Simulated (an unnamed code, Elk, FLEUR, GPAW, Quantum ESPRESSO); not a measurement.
## Fitting the PBEsol energy curve of Sb

It takes space group Im-3m (No. 229, cubic). The conventional cell has a = 3.743 Å, b = 3.743 Å, c = 3.743 Å, α = 90.00°, β = 90.00°, γ = 90.00°. Sb (site symmetry m-3m) is surrounded by 8 Sb at 3.24 Å.

This isn't the form of Sb at room conditions, which is rhombohedral.

The cell was scaled at fixed shape and fractions and run with Elk, all-electron APW+lo, large basis; PBEsol, k mesh 10 × 10 × 10 on the cell of 1 atom, fermi-dirac occupations of 0.05 eV, no spin polarisation, no spin-orbit coupling. Energies are those that the program minimises, any entropy of the smearing included. For a metal such a mesh isn't converged to the digits shown.

```tsv
V (Å³/atom)	energy over the lowest row (meV/atom)
24.6403	22.230
25.1646	9.611
25.6889	2.389
26.2131	0.000
26.7374	?
27.2616	8.198
27.7859	17.845
```

Q: Fit the third-order Birch-Murnaghan form, give V0, B0 and B′, and predict the energy left open.

A: With y = (V0/V)^(2/3), E = E0 + (9 V0 B0/16) [(y - 1)³ B′ + (y - 1)² (6 - 4y)]. Least squares through the rows shown give V0 = 26.2203 Å³/atom, E0 = 0.032 meV, B0 = 67.35 GPa (1 eV/Å³ = 160.218 GPa) and B′ = 4.03, with a largest miss of 0.032 meV. At V = 26.7374 the form with these constants gives 2.106 meV; the run gave 2.100 meV an atom. Other set-ups at this level, from all their volumes (Å³/atom, GPa): FLEUR, all-electron, FLAPW: V0 26.216, B0 67.35; GPAW, PAW data sets generated for this functional: V0 26.081, B0 67.34; the unnamed code, all-electron LAPW, scalar-relativistic: V0 26.213, B0 67.37; Quantum ESPRESSO, GBRV 1.5 PBEsol: V0 26.261, B0 67.57.

Wall-clock times, where recorded: PBEsol equation of state in the unnamed code, 24 s on one thread. The hosts were shared, and the unnamed code was a development build. The version of Quantum ESPRESSO was 7.5.
